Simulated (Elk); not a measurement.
Set up this calculation in Elk 11.2.3 (patched build), as the native input.

```yaml
Task: single point
Functional: PBEsol
Potentials_or_basis: APW+lo converged
rgkmax: 10
k_mesh: 11 × 11 × 11
Occupations: fermi-dirac, width 0.05 eV
Spin: no spin polarisation
tasks: "[0, 33, 43, 53]"
Muffin-tin_radii: Nb 2.55 bohr
gmaxvr: 20
lmaxapw: 10
lmaxo: 8
nrmtscf: 1.5
nxlo: 2
lorbcnd: yes
nempty: 8
epspot: 1e-06
epsengy: 1e-05
maxscl: 120
tforce: yes
tshift: no
```

Crystal: Nb.

```
CELL_PARAMETERS angstrom
-1.66395 1.66395 1.66395
1.66395 -1.66395 1.66395
1.66395 1.66395 -1.66395
ATOMIC_POSITIONS crystal
Nb 0.00000 0.00000 0.00000
```

These files were run (other wordings do the same):

elk.in

```
tasks
  0
  33
  43
  53

xctype
  22

rgkmax
  10.0

gmaxvr
  20.0

lmaxapw
  10

lmaxo
  8

nrmtscf
  1.5

nxlo
  2

lorbcnd
  .true.

nempty
  8

epspot
  1e-06

epsengy
  1e-05

maxscl
  120

stype
  3

swidth
  0.001837466

tforce
  .true.

plot3d
  0 0 0
  1 0 0
  0 1 0
  0 0 1
  15 15 15

tshift
  .false.

sppath
  './'

avec
  -3.14440978507 3.14440978507 3.14440978507
  3.14440978507 -3.14440978507 3.14440978507
  3.14440978507 3.14440978507 -3.14440978507

atoms
  1
  'Nb.in'
  1
  0.0000000000 0.0000000000 0.0000000000   0.000 0.000 0.000

ngridk
  11 11 11
```

Nb.in

```
 'Nb'                                       : spsymb
 'niobium'                                  : spname
  -41.0000                                  : spzn
   169357.9704                              : spmass
  0.312348E-06    2.5500    48.5558    600    : rminsp, rmt, rmaxsp, nrmt
  15                                        : nstsp
   1   0   1   2.00000  T                   : nsp, lsp, ksp, occsp, spcore
   2   0   1   2.00000  T
   2   1   1   2.00000  T
   2   1   2   4.00000  T
   3   0   1   2.00000  T
   3   1   1   2.00000  T
   3   1   2   4.00000  T
   3   2   2   4.00000  T
   3   2   3   6.00000  T
   4   0   1   2.00000  F
   4   1   1   2.00000  F
   4   1   2   4.00000  F
   4   2   2   3.00000  F
   4   2   3   1.00000  F
   5   0   1   1.00000  F
   1                                        : apword
    0.1500   0  F                           : apwe0, apwdm, apwve
   0                                        : nlx
   6                                        : nlorb
   0   2                                    : lorbl, lorbord
    0.1500   0  F                           : lorbe0, lorbdm, lorbve
    0.1500   1  F
   1   2                                    : lorbl, lorbord
    0.1500   0  F                           : lorbe0, lorbdm, lorbve
    0.1500   1  F
   2   2                                    : lorbl, lorbord
    0.1500   0  F                           : lorbe0, lorbdm, lorbve
    0.1500   1  F
   0   2                                    : lorbl, lorbord
    0.1500   0  F                           : lorbe0, lorbdm, lorbve
   -2.1446   0  T
   1   2                                    : lorbl, lorbord
    0.1500   0  F                           : lorbe0, lorbdm, lorbve
   -1.2440   0  T
   2   2                                    : lorbl, lorbord
    0.1500   0  F                           : lorbe0, lorbdm, lorbve
   -0.1141   0  T
```

Potentials or basis: APW+lo converged.

Run with:

```sh
$ OMP_NUM_THREADS=2 elk
```

Results of the run:

```json
{"Band gap on the k mesh": "none (metal or under the smearing width)", "Density of states at the Fermi level": "1.76 states/eV per cell"}
```

Wall time 19 s on 2 threads of Arm Neoverse V1 (shared host), peak memory 0.09 GiB.
